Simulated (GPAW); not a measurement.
Runs of GPAW 26.7.0 on Ag. The structure is cubic, space group Fm-3m (No. 225). The conventional cell has a = 4.085 Å, b = 4.085 Å, c = 4.085 Å, α = 90.00°, β = 90.00°, γ = 90.00°. Ag (site symmetry m-3m) has 12 Ag at 2.89 Å as nearest neighbours. 

```tsv
task	level	potentials or basis	spin	cell	optimizer	fmax	max steps	convergence	eigensolver	gap on the mesh (eV)	pressure (GPa)	V0 of scaled cells (Å³/atom)	relaxed volume (Å³/atom)	B0 (GPa)
relaxation of cell and atoms	PBEsol+D4	PAW data sets generated in the run's folder for this functional, pw	off	relaxed	BFGS	0.02 eV/Å	60	density=1e-05 forces=0.0001	-	none	0.0	-	16.21	-
relaxation of cell and atoms	PBEsol+D3(BJ)	PAW data sets generated in the run's folder for this functional, pw	off	relaxed	BFGS	0.02 eV/Å	60	density=1e-05 forces=0.0001	-	none	0.0	-	15.91	-
relaxation of cell and atoms	PBEsol	PAW data sets generated in the run's folder for this functional, pw	off	relaxed	BFGS	0.02 eV/Å	60	density=1e-05 forces=0.0001	-	none	0.1	-	(a)	-
equation of state	PBEint	PAW data sets generated in the run's folder for this functional, pw	off	as given	-	-	-	-	-	-	-	16.89	-	110
band structure	PBEsol	PAW data sets generated in the run's folder for this functional, pw	SOC, no magnetisation	as given	-	-	-	-	-	-	(b)	-	-	-
equation of state	revPBE+D3(BJ)	the program's PAW data sets (release 1.2.1) made for this functional, pw	off	as given	-	-	-	-	-	-	-	16.47	-	118
relaxation of cell and atoms	PBEsol+D3(BJ)+ATM	PAW data sets generated in the run's folder for this functional, pw	off	relaxed	BFGS	0.02 eV/Å	60	density=1e-05 forces=0.0001	-	none	0.0	-	16.07	-
```

Alike in all rows: k mesh 11 × 11 × 11; cutoff (eV) 600; smearing fermi-dirac 0.05 eV.

**Question.** Estimate the missing entries.

**Answer.** (a) 16.60; (b) -2.9.

Caveats: the real-space grid changes only in steps as the cell moves (some runs); pairwise dispersion overbinds metals, which lowers pressure and volume (some runs); spin-orbit coupling was added after a scalar SCF, so levels and gaps hold it while energy, forces, pressure and moments don't (some runs); this program's spin-orbit splittings come out too wide for heavy elements (some runs).

A k mesh can miss the band edges, and rows without SOC leave out spin-orbit coupling on Ag.

A gap of «none» marks a metal or a gap under the smearing width.

Runs at the PBE level aren't shown here.

Cost: 7 timed runs behind this took 25 to 43 s of wall time each (median 34 s), on one thread of various AMD EPYC, Arm Neoverse and Intel Xeon processors. Of these: PBEsol band structure, 25 s; PBEsol cell relaxation, 32 s; revPBE+D3(BJ) equation of state, 34 s; PBEsol+D3(BJ) cell relaxation, 34 s; PBEint equation of state, 35 s; PBEsol+D4 cell relaxation, 43 s. The times give a sense of scale, and aren't a controlled comparison. The hosts were shared with other jobs, which can slow a run.
